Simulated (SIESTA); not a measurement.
Write the native input for SIESTA 5.4.2 that does the following.

```
Task                : single point
Functional          : PBE
Potentials or basis : PseudoDojo 0.4 standard (PBE files)
Basis               : DZP (energy shift 0.003 Ry; two zetas on semicore shells)
Grid cutoff         : 800 Ry
Energy shift        : 0.003 Ry
k mesh              : 9 × 9 × 7
Occupations         : fermi-dirac, width 0.05 eV
Spin                : no spin polarisation
```

NbIr:

```
Ir Nb
1.0
     2.85035    0.00000    0.00000
     0.00000    2.85035    0.00000
     0.00000    0.00000    3.86100
Ir Nb
1 1
Cartesian
  0.0000 0.0000 0.0000
  1.4252 1.4252 1.9305
```

One way to write it, as run:

NbIr.fdf

```
SystemName                      NbIr
SystemLabel                     NbIr
NumberOfSpecies                 2
NumberOfAtoms                   2
%block ChemicalSpeciesLabel
  1  77 Ir
  2  41 Nb
%endblock ChemicalSpeciesLabel

LatticeConstant                 1.0 Ang
%block LatticeVectors
     2.8503474350     0.0000000000     0.0000000000
     0.0000000000     2.8503474350     0.0000000000
     0.0000000000     0.0000000000     3.8610000000
%endblock LatticeVectors
AtomicCoordinatesFormat         Fractional
%block AtomicCoordinatesAndAtomicSpecies
     0.0000000000     0.0000000000     0.0000000000  1  Ir
     0.5000000000     0.5000000000     0.5000000000  2  Nb
%endblock AtomicCoordinatesAndAtomicSpecies

%block kgrid.MonkhorstPack
    9   0   0  0.0
    0   9   0  0.0
    0   0   7  0.0
%endblock kgrid.MonkhorstPack
XC.Functional                   GGA
XC.Authors                      PBE
PAO.BasisSize                   DZP
PAO.EnergyShift                 0.003 Ry
Mesh.Cutoff                     800 Ry
OccupationFunction              FD
ElectronicTemperature           0.05 eV
MaxSCFIterations                120
SCF.MustConverge                false
SCF.Mixer.Method                Pulay
SCF.Mixer.Weight                0.25
SCF.Mixer.History               8
SCF.DM.Tolerance                5.0e-05
SCF.H.Tolerance                 1.0e-03 eV
WriteForces                     true
Charge.Mulliken                 end
%block PAO.Basis
  Ir 5
  n=5 0 2
    2.793 0.000
  n=6 0 2
    6.789 0.000
  n=5 1 2
    3.326 0.000
  n=6 1 1
    6.789
  n=5 2 2
    5.613 0.000
  Nb 5
  n=4 0 2
    3.366 0.000
  n=5 0 2
    9.205 0.000
  n=4 1 2
    3.905 0.000
  n=5 1 1
    9.205
  n=4 2 2
    7.356 0.000
%endblock PAO.Basis
```

Potentials or basis: PseudoDojo 0.4 standard (PBE files), DZP (energy shift 0.003 Ry; two zetas on semicore shells).

Launch:

```sh
$ siesta < NbIr.fdf > NbIr.out 2>&1
```

Results of the run:

```
Pressure               : 9.0 GPa
Band gap on the k mesh : none (metal or under the smearing width)
```

Caveat: short orbitals over semicore shells can move pressures by several GPa; the valence orbitals were made in a potential fitted to the semicore shell under them, which widens gaps by tenths of an eV or more; the basis of atomic orbitals isn't converged, which shifts pressures, moduli and gaps.

Run time: 100 s on 1 thread of Arm Neoverse V1, with other jobs on the host, peak memory 0.36 GiB.
